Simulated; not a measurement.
Ba: what changed settings do

The reference input for the program (plane-wave DFT with PAW):

```yaml
crystal:
  lattice:
    - [4.3116136979, 0.0, 0.0]
    - [-2.155806849, 3.7339669937, 0.0]
    - [0.0, 0.0, 3.9134133]
  atoms:
    - { symbol: Ba, position: [0.0, 0.0, 0.0] }
basis:
  ecutwfc: 420
kpoints:
  mp_grid: { grid: [6, 6, 4] }
hamiltonian:
  xc: pbe
scf:
  occupations: { method: gaussian, width: 0.1 }
output:
  forces: true
  stress: true
  eigenvalues: true
```

Command:

```bash
dft run input.yaml --threads 1 --pin off --max-ram 1331MiB --backend cpu --events-out ev --progress --plain --runs-dir out
```

The run converges in 6 SCF iterations on 21 irreducible k-points: pressure 0.03 GPa, no gap.

These settings were drawn at random to show what each does; none of the numbers is a converged property of the crystal. Each trial's input is given as a difference from the reference's; energies are extrapolated to zero smearing where there is one, and pressure is positive in compression. Charged cells sit in a uniform background, and their pressures hang on that convention.

Trial 1 (the one atom moved, which only shifts the crystal as a whole):

```diff
 crystal:
   atoms:
-    - { symbol: Ba, position: [0.0, 0.0, 0.0] }
+    - { symbol: Ba, position: [0.331, 0.698, 0.377] }
 kpoints:
+  band_path: { path: [[0, 0, 0], [0.5, 0, 0], [0.5, 0.5, 0.5]], npoints: 4 }
```

The run converges in 6 SCF iterations on 21 irreducible k-points: the reference's energy to 0.01 meV per atom, pressure 0.03 GPa, no gap.

Trial 2:

```diff
 crystal:
+  symmetry: { tolerance: 0.01 }
+total_charge: 1
 kpoints:
-  mp_grid: { grid: [6, 6, 4] }
+  mp_grid: { grid: [6, 1, 1], shift: [0.25, 0.25, 0.25] }
```

The run converges in 7 SCF iterations on 4 irreducible k-points: pressure 10.36 GPa (with the neutralising background of the charged cell), no gap. It warns that the mesh lowers the symmetry.

Trial 3:

```diff
 basis:
-  ecutwfc: 420
+  ecutwfc: 310
 hamiltonian:
-  xc: pbe
+  xc: blyp
 scf:
-  occupations: { method: gaussian, width: 0.1 }
+  occupations: { method: methfessel_paxton, width: 0.0037 }
```

The run converges in 5 SCF iterations on 21 irreducible k-points: pressure 0.57 GPa, no gap. It warns that the cutoff lies under the recommended one, 420 eV for these potentials.

Trial 4:

```diff
+total_charge: 1
 basis:
-  ecutwfc: 420
+  ecutwfc: 570
 kpoints:
-  mp_grid: { grid: [6, 6, 4] }
+  mp_grid: { grid: [3, 3, 2] }
 hamiltonian:
-  xc: pbe
+  xc: r2scan
 scf:
-  occupations: { method: gaussian, width: 0.1 }
+  occupations: { method: cold, width: 0.044 }
 output:
+  populations: true
```

The run converges in 7 SCF iterations on 6 irreducible k-points: pressure 8.95 GPa (with the neutralising background of the charged cell), no gap.

Trial 5:

```diff
 basis:
+  ecutrho_ratio: 5
 kpoints:
-  mp_grid: { grid: [6, 6, 4] }
+  mp_grid: { grid: [3, 3, 1], shift: [0.1, 0.01, 0.32] }
 hamiltonian:
+  dispersion: d3bj
 scf:
+  convergence: { dr2_threshold: "1e-6 eV" }
```

The run converges in 6 SCF iterations on 9 irreducible k-points: pressure -2.24 GPa. It warns that the SCF threshold is loose for the forces; that the SCF threshold is loose for the stress; that the mesh lowers the symmetry.

Trial 6:

```diff
 scf:
+  max_iter: 64
 output:
+  band_gap: true
```

The program refuses the input:

```text
Error: YAML parse error: error: line 21 column 3: unknown field `band_gap`, expected one of write_density, write_potential, write_potential_components, volumetric_format, write_bands, fatbands, populations, hubbard, elf, band_densities, bader, dos, optics, efg, charged_corrections, wannier …
```

Trial 7:

```diff
 scf:
-  occupations: { method: gaussian, width: 0.1 }
+  occupations: { method: tetrahedron_uncorrected }
```

The run converges in 6 SCF iterations on 21 irreducible k-points: energy 25.2 meV per atom above the reference, pressure 0.20 GPa, no gap. It warns that the printed bands weren't solved further after the SCF.

Trial 8:

```diff
 kpoints:
-  mp_grid: { grid: [6, 6, 4] }
+  mp_grid: { grid: [3, 3, 2], shift: [0.5, 0.5, 0.5] }
 scf:
+  mixing: { ndim: 12 }
+  initial_density: { chi_scale: 0, normalization: atom }
+  max_iter: 61
 output:
+  populations: true
```

The run converges in 6 SCF iterations on 4 irreducible k-points: energy 186 meV per atom above the reference, pressure 1.28 GPa. It warns that the mesh lowers the symmetry.

Wall-clock times, where recorded: BLYP single point, 3.3 s; PBE+D3(BJ) single point, 4.1 s; PBE single point (5 runs), 2.4 to 7.9 s each; r2SCAN single point, 8.8 s. They ran on one thread (processor not recorded). This isn't a like-for-like benchmark. The program was a development build.
